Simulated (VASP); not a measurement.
Crystal: In2Au.

```
Au In
1.0
     0.00000    3.25100    3.25100
     3.25100    0.00000    3.25100
     3.25100    3.25100    0.00000
Au In
1 2
Direct
  0.00000 0.00000 0.00000
  0.75000 0.75000 0.75000
  0.25000 0.25000 0.25000
```

- Program: VASP 6.6.1
- Task: relaxation of cell and atoms
- Functional: vdW-DF-cx
- Potentials or basis: VASP PAW PBE potentials, release 64 (Au, In_d)
- Cutoff: 600 eV
- k mesh: 7 × 7 × 7
- Occupations: fermi-dirac, width 0.05 eV
- Spin: no spin polarisation

At the start: pressure 2.4 GPa; volume 22.91 Å³/atom.

Question: How do energy, volume and symmetry change on relaxing?

Answer: Over 3 steps the energy falls by 6.6 meV/atom and the volume is 23.78 Å³/atom (+3.8 %); space group Fm-3m (No. 225, to 0.05 Å).

Step by step:
| step | energy change (eV) | largest force (eV/Å) | pressure (GPa) | volume (Å³) |
| --- | --- | --- | --- | --- |
| 1 | 0.0000 | 0.0000 | 2.43 | 68.72 |
| 2 | -0.0176 | 0.0000 | -0.79 | 72.23 |
| 3 | -0.0197 | 0.0000 | 0.01 | 71.35 |

Final structure:
```
Au In
1.0
     0.00000    3.29191    3.29191
     3.29191    0.00000    3.29191
     3.29191    3.29191    0.00000
Au In
1 2
Cartesian
  0.0000 0.0000 0.0000
  4.9379 4.9379 4.9379
  1.6460 1.6460 1.6460
```

Caveat: the PAW data sets were made with another functional, which shifts forces and pressure a little.

Cost: the vdW-DF-cx cell relaxation behind this (3 atoms in its input) took 5.2 min (wall time) on one MPI rank of Intel Xeon 6975P-C (Granite Rapids). Launch command: `mpirun -np 1 vasp_std > vasp.out`. The host was shared with other jobs.
